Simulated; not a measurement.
A (001) slab of MoC (P-6m2 (No. 187)), 8 planes, outer planes Mo (top) and C (bottom), with 8 atoms (Mo4C4) in a surface cell of A = 7.366 Å², as cut from the bulk:

```xyz
8
Lattice="2.9164 0.0000 0.0000 -1.4582 2.5257 0.0000 0.0000 0.0000 24.8840" Properties=species:S:1:pos:R:3 pbc="T T T"
C     0.0000    1.6838    7.5000
Mo    0.0000    0.0000    8.9120
C     0.0000    1.6838   10.3240
Mo    0.0000    0.0000   11.7360
C     0.0000    1.6838   13.1480
Mo    0.0000    0.0000   14.5600
C     0.0000    1.6838   15.9720
Mo    0.0000    0.0000   17.3840
```

Level of theory: DFT PBE, scalar-relativistic, plane waves, PAW. Plane waves to 420 eV, a k mesh through Γ of 12×12×1 on the computed 8-atom cell and Gaussian smearing (0.10 eV); no spin polarisation. The cell repeats along c with a dipole correction in the vacuum.

Against the same 8 atoms in the bulk, the slab as cut lies 5.001 eV higher and the relaxed slab 4.055 eV higher.

Q: Work out the surface energy before and after relaxation.

A: The slab has two faces, so γ = (E_slab − N·E_bulk)/(2A), the mean of both. As cut: 5.001/(2 × 7.366) = 0.3395 eV/Å², and 1 eV/Å² = 16.02 J/m², so γ = 5.44 J/m². Relaxed: 4.055/(2 × 7.366) = 0.2753 eV/Å² = 4.41 J/m². Relaxation recovers 19 % of the cost of cutting.

Q: What is the ideal work of this cut, per area?

A: Griffith's ideal work is 2γ: 10.88 J/m² if the new faces stay rigid, 8.82 J/m² if they relax. One thickness was run, 8 planes, so γ can still shift with it.

Wall-clock times, where recorded: PBE single point (2 runs, 2 to 8 atoms), 3.3 to 24 s each; PBE cell relaxation (2 atoms), 55 s; PBE relaxation (8 atoms), 2.1 min. They ran on one thread (processor not recorded). Launch command of the longest: `dft run input.yaml --threads 1 --pin off --max-ram 3072MiB --backend cpu --events-out ev --progress --plain --runs-dir out`. Each time covers all that its run computed. The program was a development build.
